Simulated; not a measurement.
A (011) slab of Al2Ru (Fddd (No. 70)), 12 planes, outer planes Al (top) and Al (bottom), with 24 atoms (Al16Ru8) in a surface cell of A = 28.321 Å², as cut from the bulk:

```yaml
crystal:
  lattice:
    - [4.73813, 0.00000, 0.00000]
    - [0.00000, 5.97723, 0.00000]
    - [0.00000, 0.00000, 25.96272]
  atoms:
    - { symbol: Al, position: [0.25000, 0.79858, 0.28888] }
    - { symbol: Al, position: [0.50000, 0.29858, 0.28888] }
    - { symbol: Ru, position: [0.75000, 0.95375, 0.32807] }
    - { symbol: Ru, position: [0.00000, 0.45375, 0.32807] }
    - { symbol: Al, position: [0.25000, 0.10892, 0.36727] }
    - { symbol: Al, position: [0.50000, 0.60892, 0.36727] }
    - { symbol: Al, position: [0.75000, 0.25233, 0.40349] }
    - { symbol: Al, position: [0.00000, 0.75233, 0.40349] }
    - { symbol: Ru, position: [0.25000, 0.40750, 0.44269] }
    - { symbol: Ru, position: [0.50000, 0.90750, 0.44269] }
    - { symbol: Al, position: [0.75000, 0.56267, 0.48189] }
    - { symbol: Al, position: [0.00000, 0.06267, 0.48189] }
    - { symbol: Al, position: [0.25000, 0.70607, 0.51811] }
    - { symbol: Al, position: [0.50000, 0.20607, 0.51811] }
    - { symbol: Ru, position: [0.75000, 0.86125, 0.55731] }
    - { symbol: Ru, position: [0.00000, 0.36125, 0.55731] }
    - { symbol: Al, position: [0.25000, 0.01642, 0.59651] }
    - { symbol: Al, position: [0.50000, 0.51642, 0.59651] }
    - { symbol: Al, position: [0.75000, 0.15982, 0.63273] }
    - { symbol: Al, position: [0.00000, 0.65982, 0.63273] }
    - { symbol: Ru, position: [0.25000, 0.31499, 0.67193] }
    - { symbol: Ru, position: [0.50000, 0.81499, 0.67193] }
    - { symbol: Al, position: [0.75000, 0.47017, 0.71112] }
    - { symbol: Al, position: [0.00000, 0.97017, 0.71112] }
```

Level of theory: DFT PBE, scalar-relativistic, plane waves, PAW. Settings: cutoff 420 eV, Γ-centred mesh 7×6×1 on the computed 24-atom cell, Gaussian smearing of 0.05 eV; no spin polarisation. The cell repeats along c with a dipole correction in the vacuum.

Against the same 24 atoms in the bulk, the slab as cut lies 8.730 eV higher and the relaxed slab 8.420 eV higher.

**Question.** Work out the surface energy before and after relaxation.

**Answer.** The slab has two faces, so γ = (E_slab − N·E_bulk)/(2A), the mean of both. As cut: 8.730/(2 × 28.321) = 0.1541 eV/Å², and 1 eV/Å² = 16.02 J/m², so γ = 2.47 J/m². Relaxed: 8.420/(2 × 28.321) = 0.1487 eV/Å² = 2.38 J/m². Relaxation recovers 4 % of the cost of cutting.

**Question.** What is the ideal work of this cut, per area?

**Answer.** Griffith's ideal work is 2γ: 4.94 J/m² if the new faces stay rigid, 4.76 J/m² if they relax. Other cuts parallel to this plane can cost less. One thickness was run, 12 planes, so γ can still shift with it.

Wall times, where recorded: PBE cell relaxation (6 atoms), 22 s on 4 threads of Arm Neoverse V2; PBE single point (24 atoms), 2.8 min on 2 threads of Intel Xeon at 2.5 GHz (Skylake/Cascade Lake); PBE relaxation (24 atoms), 15 min on 2 threads of Intel Xeon at 2.5 GHz (Skylake/Cascade Lake). Launch command of the longest: `dft run input.yaml --threads 2 --pin off --max-ram 5120MiB --backend cpu --events-out ev --progress --plain --runs-dir out`. Each time covers all that its run computed. The hosts were shared, so the times are rough. The program was a development build.
